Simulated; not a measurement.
MgO2:

```
Mg O
1.0
     4.82861    0.00000    0.00000
     0.00000    4.82861    0.00000
     0.00000    0.00000    4.82861
Mg O
4 8
Direct
  0.00000 0.00000 0.00000
  0.50000 0.00000 0.50000
  0.50000 0.50000 0.00000
  0.00000 0.50000 0.50000
  0.58942 0.91058 0.08942
  0.91058 0.08942 0.58942
  0.08942 0.58942 0.91058
  0.41058 0.41058 0.41058
  0.58942 0.58942 0.58942
  0.91058 0.41058 0.08942
  0.08942 0.91058 0.41058
  0.41058 0.08942 0.91058
```

The cell is a database's computed one.

| Item | Value |
| --- | --- |
| Program | unnamed code |
| Task | relaxation of cell and atoms |
| Functional | PBE |
| Potentials or basis | built-in PAW |
| Cutoff | 420 eV (not typed: the program's choice for these potentials) |
| k mesh | 6 × 6 × 6 |
| Occupations | fermi-dirac, width 0.05 eV |
| Spin | no spin polarisation |

At the start: volume 9.38 Å³/atom.

Problem. How do energy, volume and symmetry change on relaxing?

Solution. It ends after 7 steps and the volume is 9.77 Å³/atom (+4.2 %); space group Pa-3 (No. 205, to 0.05 Å).

Step by step:
```tsv
step	energy change (eV)	largest force (eV/Å)	volume (Å³)
1	0.0000	0.0813	112.58
2	-0.0443	0.0503	114.64
3	-0.0535	0.0107	116.84
4	-0.0530	0.0042	116.94
5	-0.0810	0.0033	116.94
6	-0.0796	0.0000	117.28
7	-0.0818	0.0001	117.28
```

Final structure:
```yaml
crystal:
  lattice:
    - [4.89494, 0.00000, 0.00000]
    - [0.00000, 4.89494, 0.00000]
    - [0.00000, 0.00000, 4.89494]
  atoms:
    - { symbol: Mg, position: [0.00000, 0.00000, 0.00000] }
    - { symbol: Mg, position: [0.50000, 0.00000, 0.50000] }
    - { symbol: Mg, position: [0.50000, 0.50000, 0.00000] }
    - { symbol: Mg, position: [0.00000, 0.50000, 0.50000] }
    - { symbol: O, position: [0.58851, 0.91149, 0.08851] }
    - { symbol: O, position: [0.91149, 0.08851, 0.58851] }
    - { symbol: O, position: [0.08851, 0.58851, 0.91149] }
    - { symbol: O, position: [0.41149, 0.41149, 0.41149] }
    - { symbol: O, position: [0.58851, 0.58851, 0.58851] }
    - { symbol: O, position: [0.91149, 0.41149, 0.08851] }
    - { symbol: O, position: [0.08851, 0.91149, 0.41149] }
    - { symbol: O, position: [0.41149, 0.08851, 0.91149] }
```

Caveat: the plane-wave basis is chosen anew once the cell has moved, so the energies of steps on either side of that aren't comparable; the pressure holds a Pulay correction of +0.8 GPa for the finite cutoff.

Cost: the PBE cell relaxation behind this (12 atoms in its input) took 9.4 s (wall time) on 4 threads of Intel Xeon 6975P-C (Granite Rapids), with a peak memory of 0.57 GiB. Command: `dft run input.yaml --threads 4 --pin off --max-ram 11264MiB --backend cpu --events-out ev --progress --plain --runs-dir out`. The host was shared, and the program was a development build.
